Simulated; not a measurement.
# SnPt (P6_3/mmc): convergence with k mesh

Aim: find how far k mesh must go before the results for SnPt settle, at LDA. This setting moves, with any that are tied to it; all else stays.

All numbers are computed with an electronic-structure code; they aren't measurements. Logs are shortened: lines on timing, memory, paths and dates and some standing lists are left out, and cuts for length are marked.

### 1 Starting point

It takes space group P6_3/mmc (No. 194, hexagonal). The conventional cell has a = 4.101 Å, b = 4.101 Å, c = 5.441 Å, α = 90.00°, β = 90.00°, γ = 120.00°. Around Pt (site symmetry -3m) lie 2 Pt at 2.72 Å and 6 Sn at 2.73 Å. Sn (site symmetry -6m2) has 6 Pt at 2.73 Å as nearest neighbours.

### 2 With k mesh 2 × 2 × 2

The input, input.yaml:

```yaml
crystal:
  lattice:
    - [4.1014, 0.0, 0.0]
    - [-2.0507, 3.5519165911, 0.0]
    - [0.0, 0.0, 5.4405]
  atoms:
    - { symbol: Pt, position: [0.0, 0.0, 0.5] }
    - { symbol: Pt, position: [0.0, 0.0, 0.0] }
    - { symbol: Sn, position: [0.6666666667, 0.3333333333, 0.75] }
    - { symbol: Sn, position: [0.3333333333, 0.6666666667, 0.25] }
hamiltonian:
  xc: lda
  pseudopotentials: { kind: paw, level: accurate }
kpoints:
  mp_grid: { grid: [2, 2, 2] }
scf:
  occupations: { method: fermi_dirac, width: 0.1 }
output:
  forces: true
  stress: true
  eigenvalues: true
```

Potentials or basis: built-in PAW earlier set.

Run with:

```bash
$ dft run input.yaml --threads 2 --pin off --max-ram 5632MiB --backend cpu --events-out ev --progress --plain --runs-dir out
```

Wall time 1.8 s (2 threads of Arm Neoverse V1, shared host); peak memory 0.43 GiB.

What came out:

```yaml
Free_energy: -43708.9037 eV
Pressure: -6.0 GPa
Band_gap_on_the_k_mesh: none (metal or under the smearing width)
```

### 3 With k mesh 3 × 3 × 2

Edit input.yaml of step 2 so:

```diff
@@ -14,3 +14,3 @@
 kpoints:
-  mp_grid: { grid: [2, 2, 2] }
+  mp_grid: { grid: [3, 3, 2] }
 scf:
```

Potentials or basis: built-in PAW earlier set.

Run with:

```bash
$ dft run input.yaml --threads 2 --pin off --max-ram 5632MiB --backend cpu --events-out ev --progress --plain --runs-dir out
```

Wall time 2.7 s (2 threads of Arm Neoverse V1, shared host); peak memory 0.46 GiB.

Results:

| Item | Value |
| --- | --- |
| Free energy | -43707.9784 eV |
| Pressure | -1.4 GPa |
| Band gap on the k mesh | none (metal or under the smearing width) |

### 4 With k mesh 4 × 4 × 3

Edit input.yaml of step 3 so:

```diff
@@ -14,3 +14,3 @@
 kpoints:
-  mp_grid: { grid: [3, 3, 2] }
+  mp_grid: { grid: [4, 4, 3] }
 scf:
```

Run with:

```bash
$ dft run input.yaml --threads 2 --pin off --max-ram 5632MiB --backend cpu --events-out ev --progress --plain --runs-dir out
```

Run time: 3.5 s. Hardware: 2 threads of Arm Neoverse V1, shared host; peak memory 0.46 GiB.

Results:

| Property | Result |
| --- | --- |
| Free energy | -43707.8926 eV |
| Pressure | -1.4 GPa |
| Band gap on the k mesh | none (metal or under the smearing width) |

### 5 With k mesh 6 × 6 × 4

Edit input.yaml of step 4 so:

```diff
@@ -14,3 +14,3 @@
 kpoints:
-  mp_grid: { grid: [4, 4, 3] }
+  mp_grid: { grid: [6, 6, 4] }
 scf:
```

Run with:

```bash
$ dft run input.yaml --threads 2 --pin off --max-ram 5632MiB --backend cpu --events-out ev --progress --plain --runs-dir out
```

Run time: 7.3 s. Hardware: 2 threads of Arm Neoverse V1, shared host; peak memory 0.53 GiB.

Results:

```
Free energy            : -43707.8471 eV
Pressure               : -1.6 GPa
Band gap on the k mesh : none (metal or under the smearing width)
```

### 6 With k mesh 7 × 7 × 5

Edit input.yaml of step 5 so:

```diff
@@ -14,3 +14,3 @@
 kpoints:
-  mp_grid: { grid: [6, 6, 4] }
+  mp_grid: { grid: [7, 7, 5] }
 scf:
```

Potentials or basis: built-in PAW earlier set.

Run with:

```bash
$ dft run input.yaml --threads 2 --pin off --max-ram 5632MiB --backend cpu --events-out ev --progress --plain --runs-dir out
```

Wall time 8.7 s (2 threads of Arm Neoverse V1, shared host); peak memory 0.54 GiB.

It converged, with:

* Free energy: -43707.8473 eV
* Pressure: -1.7 GPa
* Band gap on the k mesh: none (metal or under the smearing width)

### 7 With k mesh 9 × 9 × 6

Edit input.yaml of step 6 so:

```diff
@@ -14,3 +14,3 @@
 kpoints:
-  mp_grid: { grid: [7, 7, 5] }
+  mp_grid: { grid: [9, 9, 6] }
 scf:
```

Run with:

```bash
$ dft run input.yaml --threads 2 --pin off --max-ram 5632MiB --backend cpu --events-out ev --progress --plain --runs-dir out
```

It took 16 s on 2 threads of Arm Neoverse V1, shared host; peak memory 0.69 GiB.

The run converged. Its results:

```
Free energy            : -43707.8732 eV
Pressure               : -1.6 GPa
Band gap on the k mesh : none (metal or under the smearing width)
```

### 8 With k mesh 10 × 10 × 7

Edit input.yaml of step 7 so:

```diff
@@ -14,3 +14,3 @@
 kpoints:
-  mp_grid: { grid: [9, 9, 6] }
+  mp_grid: { grid: [10, 10, 7] }
 scf:
```

Run with:

```bash
$ dft run input.yaml --threads 2 --pin off --max-ram 5632MiB --backend cpu --events-out ev --progress --plain --runs-dir out
```

Run time: 20 s. Hardware: 2 threads of Arm Neoverse V1, shared host; peak memory 0.73 GiB.

It converged, with:

| Quantity | Value |
| --- | --- |
| Free energy | -43707.8663 eV |
| Pressure | -1.6 GPa |
| Band gap on the k mesh | none (metal or under the smearing width) |

### 9 With k mesh 12 × 12 × 8

Edit input.yaml of step 8 so:

```diff
@@ -14,3 +14,3 @@
 kpoints:
-  mp_grid: { grid: [10, 10, 7] }
+  mp_grid: { grid: [12, 12, 8] }
 scf:
```

Potentials or basis: built-in PAW earlier set.

Run with:

```bash
$ dft run input.yaml --threads 2 --pin off --max-ram 5632MiB --backend cpu --events-out ev --progress --plain --runs-dir out
```

Output:

```text
Warning: RAYON_NUM_THREADS=2 ignored (pool sized by the plan → 2); use --threads N
Engine: dft, aarch64-unknown-linux-gnu
Pseudopotentials: kind: paw, level: accurate
Pseudopotential: Pt, paw, valence charge 18, recommended cutoff 900 eV (high), Pt.paw
Pseudopotential: Sn, paw, valence charge 22, recommended cutoff 770 eV (high), Sn.paw
Functional definition: SPW92
  exchange = slater_x
  correlation = pw_c
Crystal: 4 atoms, lattice volume = 79.256 Å³
Basis set: ecut = 900 eV, 4845 PW (Γ)
Bands: 48, of which v1, the nominal top of the filled ones, is band 40 counted from 1 (39 counted from 0)
Symmetry: 24 space group operations
Space group: P63/mmc (ITA 194), of the structure as read, at distance tolerance 4.3e-5 Å
k-points: 95 of 1152
Non-local potential: Pt, projectors of the file, l = 0: 2, l = 1: 2, l = 2: 2, l = 3: 2
Non-local potential: Sn, projectors of the file, l = 0: 3, l = 1: 3, l = 2: 3, l = 3: 2
PAW form: soft (Blöchl's): semilocal exchange-correlation on the pseudo side does not see the compensation charge
PAW frozen core: Pt, regenerated for the run's functional, and the local potential with it (the file was generated under x = pbe(κ = 0.804, μ = 0.2195149727645171), c = pbe(β = 0.06672455060314922))
PAW frozen core: Sn, regenerated for the run's functional, and the local potential with it (the file was generated under x = pbe(κ = 0.804, μ = 0.2195149727645171), c = pbe(β = 0.06672455060314922))
PAW one-centre angular grid: Pt, 590 points (default); XC on 64 Gauss nodes
PAW one-centre angular grid: Sn, 590 points (default); XC on 64 Gauss nodes
Initial density: superposition of atomic densities (chi_scale 0.1, normalization cell, long waves kept (reshape's long-wave potential 0.00 eV rms))
Initial wavefunctions: pseudopotential atomic-orbital guess
Functional: x = slater, c = lda
SCF iter   1: F=—  HF=-43710.180174 eV  |F-HF|=—  |Δ(HF+E_count)|=         —  Δρ=1.01e-1  dr2=1.03e1  ethr=3.10e-3  ⟨swp⟩=6.2  Hψ=15883  notcnv=0  defer=5
preconditioner: auto → Kerker (q_TF=auto, 2.733 Å⁻¹)  [metal: Δε(μ)=0.003 eV  Ē_g=16.411 eV  σ=0.100 eV  W_gap=0.01  n_scr=22 (ndim 8)  ℏωp=28.9 eV  f_vac=0.002  D(μ)=1.49/eV (n_scr^D=8)]
SCF iter   2: F=—  HF=-43708.424463 eV  |F-HF|=—  |Δ(HF+E_count)|=    1.76e0  Δρ=4.96e-2  dr2=2.52e0  ethr=3.10e-3  ⟨swp⟩=2.7  Hψ=7055  notcnv=0  defer=144
SCF iter   3: F=—  HF=-43707.872796 eV  |F-HF|=—  |Δ(HF+E_count)|=   5.52e-1  Δρ=6.00e-3  dr2=2.69e-2  ethr=3.10e-3  ⟨swp⟩=2.3  Hψ=6209  notcnv=0  defer=144
SCF iter   4: F=—  HF=-43707.866691 eV  |F-HF|=—  |Δ(HF+E_count)|=   6.11e-3  Δρ=1.20e-3  dr2=6.30e-4  ethr=3.36e-5  ⟨swp⟩=2.5  Hψ=7927  notcnv=0  defer=143
SCF iter   5: F=—  HF=-43707.866539 eV  |F-HF|=—  |Δ(HF+E_count)|=   1.52e-4  Δρ=3.44e-4  dr2=1.19e-4  ethr=7.88e-7  ⟨swp⟩=2.0  Hψ=6827  notcnv=0  defer=143
SCF iter   6: F=—  HF=-43707.866498 eV  |F-HF|=—  |Δ(HF+E_count)|=   4.10e-5  Δρ=1.10e-4  dr2=1.46e-5  ethr=1.49e-7  ⟨swp⟩=2.1  Hψ=6682  notcnv=0  defer=143
SCF iter   7: F=—  HF=-43707.866792 eV  |F-HF|=—  |Δ(HF+E_count)|=   2.94e-4  Δρ=3.56e-5  dr2=1.31e-6  ethr=1.82e-8  ⟨swp⟩=2.1  Hψ=6016  notcnv=0  defer=143
SCF iter   8: F=-43707.866791 eV  HF=-43707.866791 eV  |F-HF|=4.93e-8  |Δ(HF+E_count)|=   1.87e-7  Δρ=9.40e-6  dr2=9.99e-8  ethr=1.25e-10  ⟨swp⟩=9.7  Hψ=22844  notcnv=0
SCF 1 converged in 8 iterations: F = -43707.866791 eV  dr2 = 9.99e-8
SCF converged after 8 iterations
Free energy (F): -43707.866791 eV
Harris-Foulkes:  -43707.866791 eV  (|F-HF|=4.93e-8)
Internal energy: -43707.818683 eV  (E = F + TS)
E sigma→0 (E₀):  -43707.842737 eV
Entropy (-TS):   -0.048108 eV (-12.027 meV/atom)
Fermi energy:    17.612635 eV
--- Per-component energies (eV) ---
  E_band       = -1706.012096
  E_kinetic    = 3149.835013
  E_local      = -14028.678354  (includes V_loc(G=0)·N_el)
  E_nonlocal   = 1820.297097
  E_hartree    = 5164.479940
  E_xc         = -1168.724537
  E_vxc        = -1244.618247  (∫ρ·V_xc dr)
  E_paw        = -26591.074253  (= ΣΔE_a)
  E_vpaw       = -1731.809025  (= ΣTr[D̂ρ^β])
  E_aug_tail   = -0.000032  (compensation charges beyond the density's cutoff)
  E_ewald      = -12056.572755
  E_core_change = 2.619197  (= ΣΔE_core)
  E_smearing   = -0.048108  (= −TS)
  E_closure    = 0.000000  (closes the sum)
  Σ components = -43707.866791   (vs F -43707.866791, Δ=0.00e0)
--- Forces (eV/Å), atoms counted from 1 ---
  atom   1  Pt     0.00000000    -0.00000000     0.00000000
  atom   2  Pt     0.00000000     0.00000000     0.00000000
  atom   3  Sn     0.00000000    -0.00000000    -0.00000000
  atom   4  Sn     0.00000000     0.00000000     0.00000000
  max |Σ_I F_I| component: 9.25e-18 eV/Å
--- Stress (GPa, compression-positive) ---
       -1.311597       0.000000       0.000000
        0.000000      -1.311597       0.000000
        0.000000       0.000000      -2.378519
  P = ⅓ Tr σ = -1.6672 GPa (-16.672 kbar)
--- Band table (eV; the first three rows and the last of 95) ---
  k-point 0: bands = ["-111.4092", "-111.4091", "-81.2308", "-81.2159", "-67.3300", "-67.3292", "-67.3074", "-67.3074", "-67.3071", "-67.3071", "-35.5358", "-35.2681", "-35.2681", "-35.2377", "-35.2377", "-35.2213", "-3.8550", "-3.8550", "-3.8040", "-3.8040", "-3.7912", "-3.7843", "-3.7843", "-3.7732", "-3.7545", "-3.7545", "6.1121", "11.0601", "11.3841", "11.8496", "12.2052", "12.2052", "13.4234", "13.4234", "14.3606", "14.3606", "15.6672", "15.6672", "18.8465", "19.3781", "19.3781", "21.4206", "22.3555", "22.9393", "22.9393", "23.3943", "24.3222", "24.3222"]
  k-point 1: bands = ["-111.4092", "-111.4091", "-81.2302", "-81.2165", "-67.3300", "-67.3292", "-67.3073", "-67.3073", "-67.3071", "-67.3071", "-35.5240", "-35.2670", "-35.2670", "-35.2389", "-35.2389", "-35.2335", "-3.8522", "-3.8522", "-3.8044", "-3.8044", "-3.7903", "-3.7841", "-3.7841", "-3.7737", "-3.7572", "-3.7572", "6.2047", "10.1485", "11.9663", "12.2739", "12.2739", "12.2971", "13.4764", "13.4764", "14.2699", "14.2699", "15.4863", "15.4863", "18.5429", "19.6242", "19.6242", "21.6831", "21.7715", "22.8777", "22.8777", "23.7210", "24.3638", "24.3638"]
  k-point 2: bands = ["-111.4092", "-111.4091", "-81.2286", "-81.2181", "-67.3299", "-67.3293", "-67.3073", "-67.3073", "-67.3071", "-67.3071", "-35.4904", "-35.2681", "-35.2637", "-35.2637", "-35.2422", "-35.2422", "-3.8441", "-3.8441", "-3.8064", "-3.8064", "-3.7880", "-3.7836", "-3.7836", "-3.7753", "-3.7642", "-3.7642", "6.4793", "9.1654", "12.3026", "12.4752", "12.4752", "13.1885", "13.6323", "13.6323", "14.0109", "14.0109", "15.0753", "15.0753", "18.0172", "20.2271", "20.2271", "20.7196", "22.2712", "22.6737", "22.6737", "24.1064", "24.4823", "24.4823"]
  k-point 94: bands = ["-111.4092", "-111.4092", "-81.2233", "-81.2233", "-67.3296", "-67.3296", "-67.3073", "-67.3073", "-67.3073", "-67.3073", "-35.3797", "-35.3797", "-35.2550", "-35.2550", "-35.2544", "-35.2544", "-3.8238", "-3.8238", "-3.8112", "-3.8112", "-3.7814", "-3.7814", "-3.7788", "-3.7788", "-3.7476", "-3.7476", "9.4284", "9.4284", "12.3483", "12.3483", "12.5155", "12.5155", "13.5200", "13.5200", "14.1949", "14.1949", "14.3472", "14.3472", "16.1494", "16.1494", "16.5385", "16.5385", "23.9236", "23.9236", "25.0194", "25.0194", "25.6682", "25.6682"]
```

Wall time 31 s (2 threads of Arm Neoverse V1, shared host); peak memory 0.94 GiB.

Results:

* Free energy: -43707.8668 eV
* Pressure: -1.7 GPa
* Band gap on the k mesh: none (metal or under the smearing width)

### 10 The series at a glance

| k mesh | energy less the tightest run, at zero smearing (meV/atom) | pressure (GPa) | SCF cycles | CPU time (s) | peak memory (GiB) |
| --- | --- | --- | --- | --- | --- |
| 2 × 2 × 2 | -257.19 | -5.97 | 8 | 3.3 | 0.43 |
| 3 × 3 × 2 | -30.04 | -1.39 | 8 | 4.9 | 0.46 |
| 4 × 4 × 3 | -7.50 | -1.42 | 8 | 6.3 | 0.46 |
| 6 × 6 × 4 | 6.29 | -1.64 | 8 | 14 | 0.53 |
| 7 × 7 × 5 | 6.67 | -1.74 | 9 | 17 | 0.54 |
| 9 × 9 × 6 | -1.99 | -1.64 | 9 | 32 | 0.69 |
| 10 × 10 × 7 | 0.11 | -1.62 | 8 | 38 | 0.73 |
| 12 × 12 × 8 | 0.00 | -1.67 | 8 | 61 | 0.94 |

Against the tightest run, the energy stays within 1 meV/atom from 10 × 10 × 7 on; the pressure stays within 0.1 GPa from 6 × 6 × 4 on. Meshes of other sizes hit other points, so gaps and Fermi surfaces needn't settle smoothly. The tightest run that finished is the yardstick and may itself not be fully converged.

Caveats: the PAW data sets come from PBE, with cores solved anew for the run's functional, which leaves a small shift of forces and pressure.
